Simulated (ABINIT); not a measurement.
# CeO2 (Fm-3m) in ABINIT: equation of state

How stiff is CeO2 in PBEsol, and what volume does it want? The cell is scaled to several volumes.

Everything below comes from runs of ABINIT 10.8.3 (patched build). Logs are shortened: lines on timing, memory, paths and dates and some standing lists are left out, and cuts for length are marked. The log counts tension as positive stress, the text compression.

**Measured values to compare with.**

From “Atomistic and experimental study on thermal conductivity of bulk and porous cerium dioxide”, 2019, pmc:6474893, for a bulk crystal of CeO2 at 300 K: bulk modulus 204 GPa.

How close the calculation comes is told below.

**1. The crystal as given**

Symmetry: Fm-3m, No. 225, cubic system. Conventional cell: a = 5.407 Å, b = 5.407 Å, c = 5.407 Å, α = 90.00°, β = 90.00°, γ = 90.00°. Ce (site symmetry m-3m) has 8 O at 2.34 Å as nearest neighbours. Around O (site symmetry -43m) lie 4 Ce at 2.34 Å.

**2. Equation of state, PBEsol, collinear spin, ferromagnetic start**

Contents of run.abi:

```
# Datasets: one volume each
ndtset 7
scalecart1 3*0.9795861087
scalecart2 3*0.9864848297
scalecart3 3*0.9932883884
scalecart4 3*1.0000000000
scalecart5 3*1.0066227096
scalecart6 3*1.0131594038
scalecart7 3*1.0196128224

# Pseudopotentials
pp_dirpath "./"
pseudos "Ce.GGA_PBE-JTH.xml, O.GGA_PBE-JTH.xml"

# Structure
acell 7.225440588 7.225440588 7.225440588
rprim
     0.0000000000     0.7071067812     0.7071067812
     0.7071067812     0.0000000000     0.7071067812
     0.7071067812     0.7071067812     0.0000000000
ntypat 2
znucl 58 8
natom 3
typat 1 2 2
xred
     0.0000000000     0.0000000000     0.0000000000
     0.7500000000     0.7500000000     0.7500000000
     0.2500000000     0.2500000000     0.2500000000

# Plane-wave basis
ecut 23.0
pawecutdg 45.0
pawxcdev 0

# k points
kptopt 1
ngkpt 9 9 9
nshiftk 1
shiftk 0.0 0.0 0.0

# Exchange and correlation
ixc -116133

# Bands and occupations
nband 20
occopt 3
tsmear 0.05 eV

# Spin
nsppol 2
spinat
     0.0000000000     0.0000000000     1.0000000000
     0.0000000000     0.0000000000     0.0000000000
     0.0000000000     0.0000000000     0.0000000000

# SCF cycle
nstep 100
tolvrs 1.0e-9

# Output
iomode 3
prtwf 0
prtden 0
prteig 0
prtebands 0
enunit 1
```

Potentials or basis: JTH PAW PBE v2.0.

On the command line:

```bash
> mpirun --bind-to none -np 4 abinit run.abi > log 2>&1
```

run.abo:

```text
.Version 10.8.3 of ABINIT
 DATASET    1 : space group Fm -3 m (#225); Bravais cF (face-center cubic)
================================================================================
 Values of the parameters that define the memory need for DATASET  1.
     intxc =       0    ionmov =       0      iscf =      17    lmnmax =      32
     lnmax =       8     mgfft =      32  mpssoang =       4    mqgrid =    3001
     natom =       3  nloc_mem =       2    nspden =       2   nspinor =       1
    nsppol =       2      nsym =      48    n1xccc =       1    ntypat =       2
    occopt =       3   xclevel =       2
       mpw =        1337          nfft =       32768          nkpt =          35
Pmy_natom=         1
 PAW method is used; the additional fine FFT grid is defined by:
   mgfftf=        45    nfftf =     91125
================================================================================
================================================================================
[... 77 lines left out ...]
================================================================================
 Values of the parameters that define the memory need for DATASET  7.
     intxc =       0    ionmov =       0      iscf =      17    lmnmax =      32
     lnmax =       8     mgfft =      32  mpssoang =       4    mqgrid =    3001
     natom =       3  nloc_mem =       2    nspden =       2   nspinor =       1
    nsppol =       2      nsym =      48    n1xccc =       1    ntypat =       2
    occopt =       3   xclevel =       2
       mpw =        1504          nfft =       32768          nkpt =          35
Pmy_natom=         1
 PAW method is used; the additional fine FFT grid is defined by:
   mgfftf=        48    nfftf =    110592
================================================================================
================================================================================

--------------------------------------------------------------------------------
------------- Echo of variables that govern the present computation ------------
--------------------------------------------------------------------------------
 -outvars: echo values of preprocessed input variables --------
            acell      7.2254405880E+00  7.2254405880E+00  7.2254405880E+00 Bohr
              amu      1.40115000E+02  1.59994000E+01
             ecut      2.30000000E+01 Hartree
           enunit           1
              ixc     -116133
           jdtset        1    2    3    4    5    6    7
         kptrlatt        9    0    0      0    9    0      0    0    9
          kptrlen1     6.37014711E+01
          kptrlen2     6.41500878E+01
          kptrlen3     6.45925161E+01
          kptrlen4     6.50289653E+01
          kptrlen5     6.54596332E+01
          kptrlen6     6.58847077E+01
          kptrlen7     6.63043668E+01
            natom           3
            nband          20
           ndtset           7
            ngfft          32      32      32
          ngfftdg1         45      45      45
          ngfftdg2         45      45      45
          ngfftdg3         45      45      45
          ngfftdg4         45      45      45
          ngfftdg5         45      45      45
          ngfftdg6         48      48      48
          ngfftdg7         48      48      48
             nkpt          35
           nspden           2
           nsppol           2
            nstep         100
             nsym          48
           ntypat           2
           occopt           3
        pawecutdg      4.50000000E+01 Hartree
         pawxcdev           0
           prtden           0
        prtebands           0
           prteig           0
            prtwf           0
            rprim1     0.0000000000E+00  6.9267198023E-01  6.9267198023E-01
                       6.9267198023E-01  0.0000000000E+00  6.9267198023E-01
                       6.9267198023E-01  6.9267198023E-01  0.0000000000E+00
            rprim2     0.0000000000E+00  6.9755011263E-01  6.9755011263E-01
                       6.9755011263E-01  0.0000000000E+00  6.9755011263E-01
                       6.9755011263E-01  6.9755011263E-01  0.0000000000E+00
            rprim3     0.0000000000E+00  7.0236095512E-01  7.0236095512E-01
                       7.0236095512E-01  0.0000000000E+00  7.0236095512E-01
                       7.0236095512E-01  7.0236095512E-01  0.0000000000E+00
            rprim4     0.0000000000E+00  7.0710678120E-01  7.0710678120E-01
                       7.0710678120E-01  0.0000000000E+00  7.0710678120E-01
[... 16 lines left out ...]
            typat      1  2  2
           useylm           1
           xangst1     0.0000000000E+00  0.0000000000E+00  0.0000000000E+00
                       3.9726869716E+00  3.9726869716E+00  3.9726869716E+00
                       1.3242289905E+00  1.3242289905E+00  1.3242289905E+00
           xangst2     0.0000000000E+00  0.0000000000E+00  0.0000000000E+00
                       4.0006645621E+00  4.0006645621E+00  4.0006645621E+00
                       1.3335548540E+00  1.3335548540E+00  1.3335548540E+00
           xangst3     0.0000000000E+00  0.0000000000E+00  0.0000000000E+00
                       4.0282562243E+00  4.0282562243E+00  4.0282562243E+00
                       1.3427520748E+00  1.3427520748E+00  1.3427520748E+00
           xangst4     0.0000000000E+00  0.0000000000E+00  0.0000000000E+00
                       4.0554749973E+00  4.0554749973E+00  4.0554749973E+00
                       1.3518249991E+00  1.3518249991E+00  1.3518249991E+00
           xangst5     0.0000000000E+00  0.0000000000E+00  0.0000000000E+00
                       4.0823332305E+00  4.0823332305E+00  4.0823332305E+00
                       1.3607777435E+00  1.3607777435E+00  1.3607777435E+00
           xangst6     0.0000000000E+00  0.0000000000E+00  0.0000000000E+00
                       4.1088426304E+00  4.1088426304E+00  4.1088426304E+00
[... 10 lines left out ...]
            xcart3     0.0000000000E+00  0.0000000000E+00  0.0000000000E+00
                       7.6123010289E+00  7.6123010289E+00  7.6123010289E+00
                       2.5374336763E+00  2.5374336763E+00  2.5374336763E+00
            xcart4     0.0000000000E+00  0.0000000000E+00  0.0000000000E+00
                       7.6637370554E+00  7.6637370554E+00  7.6637370554E+00
                       2.5545790185E+00  2.5545790185E+00  2.5545790185E+00
            xcart5     0.0000000000E+00  0.0000000000E+00  0.0000000000E+00
                       7.7144917604E+00  7.7144917604E+00  7.7144917604E+00
                       2.5714972535E+00  2.5714972535E+00  2.5714972535E+00
            xcart6     0.0000000000E+00  0.0000000000E+00  0.0000000000E+00
                       7.7645872659E+00  7.7645872659E+00  7.7645872659E+00
                       2.5881957553E+00  2.5881957553E+00  2.5881957553E+00
            xcart7     0.0000000000E+00  0.0000000000E+00  0.0000000000E+00
                       7.8140445692E+00  7.8140445692E+00  7.8140445692E+00
                       2.6046815231E+00  2.6046815231E+00  2.6046815231E+00
             xred      0.0000000000E+00  0.0000000000E+00  0.0000000000E+00
                       7.5000000000E-01  7.5000000000E-01  7.5000000000E-01
                       2.5000000000E-01  2.5000000000E-01  2.5000000000E-01
            znucl       58.00000    8.00000

================================================================================

 chkinp: Checking input parameters for consistency, jdtset=   1.

 chkinp: Checking input parameters for consistency, jdtset=   2.
[... 36 lines left out ...]
 getcut: wavevector=  0.0000  0.0000  0.0000  ngfft=  45  45  45
         ecut(hartree)=     45.000   => boxcut(ratio)=   2.05861

--- Pseudopotential description ------------------------------------------------
- pspini: atom type   1  psp file is ./Ce.GGA_PBE-JTH.xml
 Pseudopotential format is: paw10
 basis_size (lnmax)=  8 (lmn_size= 32), orbitals=   0   0   1   1   2   2   3   3
 Spheres core radius: rc_sph= 2.50512432
 Shapefunction is SIN type: shapef(r)=[sin(pi*r/rshp)/(pi*r/rshp)]**2
 Radius for shape functions =  2.20460234
 Compensation charge density is not taken into account in XC energy/potential

- pspini: atom type   2  psp file is ./O.GGA_PBE-JTH.xml
 Pseudopotential format is: paw10
 basis_size (lnmax)=  4 (lmn_size=  8), orbitals=   0   0   1   1
 Spheres core radius: rc_sph= 1.41465230
 Shapefunction is SIN type: shapef(r)=[sin(pi*r/rshp)/(pi*r/rshp)]**2
 Radius for shape functions =  1.20231231
 Compensation charge density is not taken into account in XC energy/potential

   8.88351861E+02                                ecore*ucvol(ha*bohr**3)
--------------------------------------------------------------------------------

================================================================================

--- !BeginCycle
iteration_state: {dtset: 1, }
solver: {iscf: 17, nstep: 100, nline: 4, wfoptalg: 10, }
tolerances: {tolvrs: 1.00E-09, }
...
[... 1548 lines left out ...]
-Cartesian components of stress tensor (GPa)         [Pressure= -8.0296E+00 GPa]
- sigma(1 1)=  8.02963325E+00  sigma(3 2)=  0.00000000E+00
- sigma(2 2)=  8.02963325E+00  sigma(3 1)=  0.00000000E+00
- sigma(3 3)=  8.02963325E+00  sigma(2 1)=  0.00000000E+00

== END DATASET(S) ==============================================================
================================================================================

 -outvars: echo values of variables after computation  --------
            acell      7.2254405880E+00  7.2254405880E+00  7.2254405880E+00 Bohr
           etotal1    -7.1723510755E+01
           etotal2    -7.1726059517E+01
           etotal3    -7.1727697117E+01
           etotal4    -7.1728516999E+01
           etotal5    -7.1728603408E+01
           etotal6    -7.1728031116E+01
           etotal7    -7.1726873864E+01
            fcart1    -7.0052874594E-32 -2.9212618099E-48  7.0052874594E-32
                      -7.0052874594E-32 -2.9212618099E-48  7.0052874594E-32
                       1.4010574919E-31  5.8425236198E-48 -1.4010574919E-31
            fcart2    -1.0434446749E-31  1.0434446749E-31 -1.0434446749E-31
                       0.0000000000E+00  0.0000000000E+00  0.0000000000E+00
                       1.0434446749E-31 -1.0434446749E-31  1.0434446749E-31
            fcart3     7.5995155074E-31 -1.3817300923E-31 -4.1451902768E-31
                      -6.9086504613E-31 -3.4543252307E-31  1.0362975692E-30
                      -6.9086504613E-32  4.8360553229E-31 -6.2177854152E-31
            fcart4     8.2347387393E-31  2.7449129131E-31 -2.7449129131E-31
[... 52 lines left out ...]
           xangst3     0.0000000000E+00  0.0000000000E+00  0.0000000000E+00
                       4.0282562243E+00  4.0282562243E+00  4.0282562243E+00
                       1.3427520748E+00  1.3427520748E+00  1.3427520748E+00
           xangst4     0.0000000000E+00  0.0000000000E+00  0.0000000000E+00
                       4.0554749973E+00  4.0554749973E+00  4.0554749973E+00
                       1.3518249991E+00  1.3518249991E+00  1.3518249991E+00
           xangst5     0.0000000000E+00  0.0000000000E+00  0.0000000000E+00
                       4.0823332305E+00  4.0823332305E+00  4.0823332305E+00
                       1.3607777435E+00  1.3607777435E+00  1.3607777435E+00
           xangst6     0.0000000000E+00  0.0000000000E+00  0.0000000000E+00
                       4.1088426304E+00  4.1088426304E+00  4.1088426304E+00
                       1.3696142101E+00  1.3696142101E+00  1.3696142101E+00
           xangst7     0.0000000000E+00  0.0000000000E+00  0.0000000000E+00
                       4.1350143082E+00  4.1350143082E+00  4.1350143082E+00
                       1.3783381027E+00  1.3783381027E+00  1.3783381027E+00
             xred      0.0000000000E+00  0.0000000000E+00  0.0000000000E+00
                       7.5000000000E-01  7.5000000000E-01  7.5000000000E-01
                       2.5000000000E-01  2.5000000000E-01  2.5000000000E-01
 Calculation completed.
```

Run time: 5.1 min. Hardware: 4 MPI ranks of AMD EPYC 9R45 (Zen 5), shared host; peak memory 0.84 GiB.

Results:

| Property | Result |
| --- | --- |
| Equilibrium volume | 13.34 Å³/atom |
| Bulk modulus | 191 GPa |
| Pressure derivative of the bulk modulus | 4.5 |

Energy against volume, from the lowest point:
```csv
volume (Å³/atom),energy (meV/atom)
12.385,46.19
12.648,23.07
12.912,8.22
13.175,0.78
13.439,0.00
13.702,5.19
13.966,15.69
```

Caveat: pressures at fixed basis lie under the slope of the energies; the magnetic or orbital state may not be the lowest; the PAW data sets were made with another functional, which shifts forces and pressure a little; without U or exact exchange the f levels are misplaced, which can shift volumes.

**3. Against experiment**

Step 2. Measured bulk modulus of CeO2: 204 GPa (300 K; quoted in “Atomistic and experimental study on thermal conductivity of bulk and porous cerium dioxide”, 2019, pmc:6474893). This calculation gives 191 GPa (-6.4 %). The fit is for a static lattice scaled at fixed shape and fixed fractional positions. The cell as given is a measured one (13.18 Å³/atom); PBEsol puts the equilibrium volume +1.2 % from it, thermal expansion not counted.
